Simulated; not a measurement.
NbRu, DFT, PBE, all-electron LAPW, scalar-relativistic, run on 1 thread of Arm Neoverse V2 on a shared host.

The geometry is COD entry 1538200, unchecked; take it as a test cell. The listed cell was then made from it by scaling, straining or moving an atom.

Command: `dft run input.yaml --threads 1 --pin off --max-ram 2048MiB --backend cpu --events-out ev --progress --plain --runs-dir out`

```yaml
crystal:
  lattice:
    - [3.0, 0.0, 0.0]
    - [0.0, 3.0, 0.0]
    - [0.0, 0.0, 3.38]
  atoms:
    - { symbol: Nb, position: [0.0, 0.0, 0.0] }
    - { symbol: Ru, position: [0.5, 0.5, 0.5591715976] }
kpoints:
  mp_grid: { grid: [11, 11, 10] }
scf:
  occupations: { method: fermi_dirac, width: 0.05 }
hamiltonian:
  xc: pbe
  pseudopotentials: { kind: all_electron, lapw: { basis_error: 0.0005 } }
output:
  forces: true
  stress: true
  eigenvalues: true
```

Task: How large is the problem that the program sets up?

Result: 126 irreducible k-points, 381 plane waves at Γ, 38 bands.

Task: Estimate the wall time and the peak memory.

Result: 84 s of wall time for 10 SCF iterations, with a peak of 0.54 GiB. Times on shared machines scatter by tens of per cent.

Task: And the same cell and mesh by PAW with the default files, asked for forces, stress, eigenvalues, efg, on the same hardware?

Result: 7 s, peak memory 0.41 GiB.

Task: And the same cell and mesh by all-electron PAW (datasets made for this crystal), asked for forces, stress, eigenvalues, efg, on the same hardware?

Result: 31 s, peak memory 0.8 GiB.
